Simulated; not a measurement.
Runs of the program on TiSe. It takes space group P4/nmm (No. 129, tetragonal). Conventional cell: a = 4.178 Å, b = 4.178 Å, c = 5.984 Å, α = 90.00°, β = 90.00°, γ = 90.00°. Se (site symmetry 4mm) is surrounded by 4 Ti at 2.53 Å. Ti (site symmetry -4m2) is surrounded by 4 Se at 2.53 Å. The cell comes from a database or a generator and needn't be the stable form of this composition.

```tsv
task	level	potentials or basis	k mesh	cutoff (eV)	smearing	basis error allowed	mesh quality	gap on the mesh (eV)	pressure (GPa)	largest force (eV/Å)
band structure	LDA	all-electron LAPW, scalar-relativistic	7 × 7 × 5	249	fermi-dirac 0.05 eV	0.002 eV/atom	not flagged	-	-4.9	(a)
single point	PBEsol	all-electron LAPW, scalar-relativistic	4 × 4 × 3	250	fermi-dirac 0.03 eV	0.002 eV/atom	coarse	none	-2.6	0.08
band structure	PBEsol	all-electron LAPW, scalar-relativistic	7 × 7 × 5	250	fermi-dirac 0.05 eV	0.002 eV/atom	not flagged	-	-2.8	0.34
density of states	PBEsol	all-electron PAW datasets made for the crystal	7 × 7 × 5	200	fermi-dirac 0.05 eV	-	not flagged	none	-2.8	0.34
phonons	PBEsol	all-electron LAPW, scalar-relativistic	7 × 7 × 5	268	fermi-dirac 0.05 eV	0.002 eV/atom	not flagged	none	-	0.34
```

Alike in all rows: no spin polarisation; cell as given.

Task: Estimate the missing entries.

Result: (a) 0.63.

Caveats: some runs use coarse meshes; this functional lacks dispersion, which binds the layers, so the pressure and a relaxed spacing across them are unreliable (some runs); the k mesh is thin for a metal, which can move the energy by tens of meV per atom (some runs); the program warned that the printed levels may be off, so bands, gaps and densities of states are rough (some runs); the density of states is complete only up to the lowest level of the last band computed (some runs); a metal's response needs a denser mesh (some runs).

A k mesh can miss the band edges, and the runs leave out spin-orbit coupling on Se.

A gap of «none» marks a metal or a gap under the smearing width.

The runs don't all hold the same shells in valence.

Time and hardware: 5 timed runs behind this took 6.5 s to 3.5 min of wall time each (median 18 s), on 2 threads of Arm Neoverse V2. Of these: PBEsol single point (4 atoms), 6.5 s; PBEsol band structure (4 atoms), 18 s; LDA band structure (4 atoms), 19 s; PBEsol phonon run, 3.5 min. Launch command: `dft run input.yaml --threads 2 --pin off --max-ram 8192MiB --backend cpu --events-out ev --progress --plain --runs-dir out`. The times give a sense of scale, and aren't a controlled comparison. The hosts were shared, so the times are rough. The program was a development build.
